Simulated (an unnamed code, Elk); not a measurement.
## Core levels of LaHg

```
La Hg
1.0
     3.89794    0.00000    0.00000
     0.00000    3.89794    0.00000
     0.00000    0.00000    3.89794
La Hg
1 1
Direct
  0.50000 0.50000 0.50000
  0.00000 0.00000 0.00000
```

Atoms are numbered in the order listed.

The conventional cell has a = 3.898 Å, b = 3.898 Å, c = 3.898 Å, α = 90.00°, β = 90.00°, γ = 90.00°. La (atom 1) has 8 Hg at 3.38 Å as nearest neighbours. Around Hg (atom 2) lie 8 La at 3.38 Å.

Structure from Materials Project entry mp-734 (possibly hypothetical), not relaxed further.

Theory: DFT, PBE, all-electron APW+lo, Dirac cores, scalar-relativistic bands (Elk 11.2.3 with local patches).

Settings: a Γ-centred 8×8×8 k mesh, Fermi–Dirac smearing of 0.0816 eV, R·Kmax = 8 on the mean sphere radius, lmax = 10, no spin polarisation; local orbitals for empty d or f shells were added to the species files; the unnamed code's LAPW agrees with Elk's plain run of this crystal in finding no gap (where the two part, Elk's levels and gaps are left out).

Levels are Kohn–Sham eigenvalues in eV below the Fermi level. Cores are solved by the Dirac equation on point nuclei, without Breit or QED terms; the bands are scalar-relativistic. These are initial-state values: measured binding energies are usually larger (except deep s levels of the heaviest atoms), while splittings and shifts carry over better.

La1 (sphere radius 2.80 bohr, 54.54 e inside): 1s 38713.9, 2s 6155.2, 2p1/2 5804.3, 2p3/2 5391.2, 3s 1311.59, 3p1/2 1163.75, 3p3/2 1083.22, 3d3/2 824.42, 3d5/2 807.19, 4s 259.92, 4p1/2 205.54, 4p3/2 188.42, 4d3/2 99.31, 4d5/2 96.34

(1) List the core levels of Hg2.

(2) What are the spin–orbit splittings of the core shells of La1?

Answers

(1) 1s 83047.2, 2s 14704.6, 2p1/2 14105.6, 2p3/2 12157.4, 3s 3487.4, 3p1/2 3218.2, 3p3/2 2786.6, 3d3/2 2342.1, 3d5/2 2249.7, 4s 764.99, 4p1/2 649.65, 4p3/2 545.44, 4d3/2 357.26, 4d5/2 337.83, 4f5/2 95.68, 4f7/2 91.48, 5s 115.34.

(2) 2p 413.1 eV, 3p 80.5 eV, 3d 17.2 eV, 4p 17.1 eV, 4d 3.0 eV.

Wall times with 2 atoms in the input: unnamed code, 24 s on one thread of Arm Neoverse V2. The hosts were shared, and the unnamed code was a development build.
